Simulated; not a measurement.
Zr3Si2: rattling a relaxed structure

It was relaxed at this level from a Materials Project cell.

Theory: DFT PBE, scalar-relativistic, plane waves, PAW. Plane waves to 420 eV, a k mesh through Γ of 6×6×10 on the computed 10-atom cell and Gaussian smearing (0.10 eV); no spin polarisation.

The cell below (10 atoms, space group P4/mbm (No. 127)) is relaxed within its symmetry.

```cif
data_structure
_symmetry_space_group_name_H-M 'P 1'
_symmetry_Int_Tables_number 1
_cell_length_a 7.1215
_cell_length_b 7.1215
_cell_length_c 3.6949
_cell_angle_alpha 90.000
_cell_angle_beta 90.000
_cell_angle_gamma 90.000
_cell_volume 187.39
loop_
_atom_site_label
_atom_site_type_symbol
_atom_site_fract_x
_atom_site_fract_y
_atom_site_fract_z
_atom_site_occupancy
Zr1 Zr 0.67413 0.17413 0.50000 1
Zr2 Zr 0.32587 0.82587 0.50000 1
Zr3 Zr 0.82587 0.67413 0.50000 1
Zr4 Zr 0.17413 0.32587 0.50000 1
Zr5 Zr 0.50000 0.50000 0.00000 1
Zr6 Zr 0.00000 0.00000 0.00000 1
Si1 Si 0.12241 0.62241 0.00000 1
Si2 Si 0.87759 0.37759 0.00000 1
Si3 Si 0.37759 0.12241 0.00000 1
Si4 Si 0.62241 0.87759 0.00000 1
```

For the test it was strained at random (σ = 1.5 % a component), the atoms were moved at random (σ = 0.15 Å), and all was relaxed again on a coarse 6×4×4 mesh (in the run’s order of axes) with 0.20 eV smearing, with no symmetry imposed.

Question: What happens?

Answer: It returns, within 1 meV/atom of the unmoved cell on that mesh and with the same symmetry when read at 0.1 Å. So it is stable against the distortions that fit this cell and that this random move excites. Modes that don't fit the cell aren't tested.

Wall-clock times with 10 atoms in the input, where recorded: PBE single point, 13 s; PBE cell relaxation (2 runs), 3.3 to 5.8 min each. They ran on one thread of AMD EPYC 7R43 (Zen 3). Launch command: `dft run input.yaml --threads 1 --pin off --max-ram 2560MiB --backend cpu --events-out ev --progress --plain --runs-dir out`. This isn't a like-for-like benchmark. The hosts were shared, and the program was a development build.
